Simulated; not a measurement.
Theory: DFT PBE, scalar-relativistic, plane waves, PAW. Settings: cutoff 420 eV, Γ-centred meshes spaced at most about 0.3 Å⁻¹ (2π included), Gaussian smearing. No spin polarisation.

Each guess is relaxed in cell and atoms at zero pressure, on a coarse mesh first where it starts far from rest and then on a converged one. The steps can't lower the symmetry of the start, but it can rise. Energies are static (0 K, no zero-point motion).

Two unrelaxed guesses for SiS2:

A.

```
CELL_PARAMETERS angstrom
-3.05977 3.05977 4.32717
3.05977 -3.05977 4.32717
3.05977 3.05977 -4.32717
ATOMIC_POSITIONS crystal
Si 0.00000 0.00000 0.00000
Si 0.25000 0.75000 0.50000
S 0.05620 0.33973 0.19915
S 0.14059 0.85705 0.80085
S 0.14295 0.94380 0.28353
S 0.66027 0.85941 0.71647
```

B.

```
CELL_PARAMETERS angstrom
-3.05977 3.05977 4.32717
3.05977 -3.05977 4.32717
3.05977 3.05977 -4.32717
ATOMIC_POSITIONS crystal
Si 0.25000 0.25000 0.00000
Si 0.00000 0.50000 0.50000
S 0.09683 0.30579 0.20897
S 0.05579 0.34683 0.70897
S 0.09683 0.88786 0.79103
S 0.63786 0.34683 0.29103
```

Question: Where do they end, and which end is lower?

Answer: A ends lower, by 0.53 eV/atom. A: I-4 at 27.0 Å³/atom → I-42d at 23.2 Å³/atom; B: I4_1md at 27.0 Å³/atom → I4_1md at 36.6 Å³/atom. Counting S atoms around Si (those within 1.25 times the shortest such distance or 1.15 times the sum of covalent radii), the end of A and the end of B both have Si 4. End of A. Conventional cell: a = 5.656 Å, c = 8.704 Å. Around Si lie 4 S at 2.15 Å; S is surrounded by 2 Si at 2.15 Å. End of B. Conventional cell: a = 6.848 Å, c = 9.376 Å. Si has 4 S at 2.11–2.24 Å; S has 2 Si at 2.11–2.24 Å.

Ends held by symmetry can be saddle points. Neither end is the lowest form computed: that has space group Ibam (No. 72), is reached from a cell as deposited in COD and lies 51 meV/atom below the better end. Some structure types and database cells were kept out of the candidates from the start, so a known form may be missing.
